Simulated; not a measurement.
SnAs (Fm-3m): electronic heat capacity and spin susceptibility from the density of states

These are results of DFT PBEsol, scalar-relativistic, plane waves, PAW, not measurements.

Settings: cutoff 420 eV, Γ-centred mesh 12×12×12 on the computed 2-atom cell, Gaussian smearing of 0.10 eV; no spin polarisation.

Relaxed cell: Fm-3m, a = 5.713 Å, b = 5.713 Å, c = 5.713 Å, α = 90.00°, β = 90.00°, γ = 90.00°, 2 atoms in the primitive cell. Whether it is the stable form of this composition wasn't checked.

The density of states at the Fermi level is 0.653 states/eV in the cell of 2 atoms (1 formula unit; both spins, tetrahedra on a 18×18×18 mesh).

What Sommerfeld coefficient and Pauli susceptibility does this give?

Per formula unit N(E_F) = 0.653 states/eV. γ = (π²/3) k_B² N(E_F) N_A = 2.357 mJ/(mol K²) per state/eV, so γ = 1.5 mJ/(mol K²), a mole of formula units. χ_P = μ_B² N(E_F) N_A = 3.23×10⁻⁵ emu/mol per state/eV gives 2.1×10⁻⁵ emu/mol. This is the bare band result: a measured γ of the same phase is as a rule larger by a factor 1 + λ from phonons and spin fluctuations, the spin part of χ is larger by the Stoner factor, and a measured χ also holds orbital and core terms. N(E_F) at one energy is sensitive to the mesh where the density of states has sharp peaks.

Cost: 1 run of about 0.28 core-minutes, on Oxide Virtual Turin-like Processor (Zen 5) (shared hosts).